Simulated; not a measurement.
InGaAs2: the effect of strain

Crystal: InGaAs2.

```
CELL_PARAMETERS angstrom
4.22500 -0.08450 0.00000
-0.08450 4.22500 0.00000
0.00000 0.00000 5.96215
ATOMIC_POSITIONS crystal
In 0.00000 0.00000 0.50000
As 0.00000 0.50000 0.23153
As 0.50000 0.00000 0.76848
Ga 0.50000 0.50000 0.00000
```

The cell comes from a database or a generator and needn't be the stable form of this composition.

Alike in all runs:

```yaml
Program: an electronic-structure code
Task: single point
Functional: PBEsol
Potentials_or_basis: built-in PAW
Cutoff: "420 eV (not typed: the program's choice for these potentials)"
k_mesh: 5 × 5 × 4
Occupations: fermi-dirac, width 0.05 eV
Spin: no spin polarisation
Kind_of_strain: shear
```

Question: One run gave: gap on the mesh none. Which strain did it use?
A. 0.04
B. 0.01
C. 0.02
D. -0.02
E. 0

Answer: E.

```tsv
strain	gap on the mesh (eV)
-0.04	0.20
-0.02	0.10
-0.01	0.05
0	none
0.01	0.05
0.02	0.10
0.04	0.20
```

Caveats: odd divisions of the mesh miss points on the zone boundary, where band edges often lie, so the gap on the mesh can be too wide (some runs); spin-orbit coupling is left out, which moves the levels of the heavy elements (some runs).

A gap of «none» marks a metal or a gap under the smearing width.

Run times: 7 timed runs behind this (PBEsol single point; inputs of 4 atoms) needed 1.8 to 3.8 s of wall time each (median 2.7 s), on 2 threads of Intel Xeon 6975P-C (Granite Rapids). Launch command: `dft run input.yaml --threads 2 --pin off --max-ram 5632MiB --backend cpu --events-out ev --progress --plain --runs-dir out`. The hosts were shared with other jobs. The program was a development build.
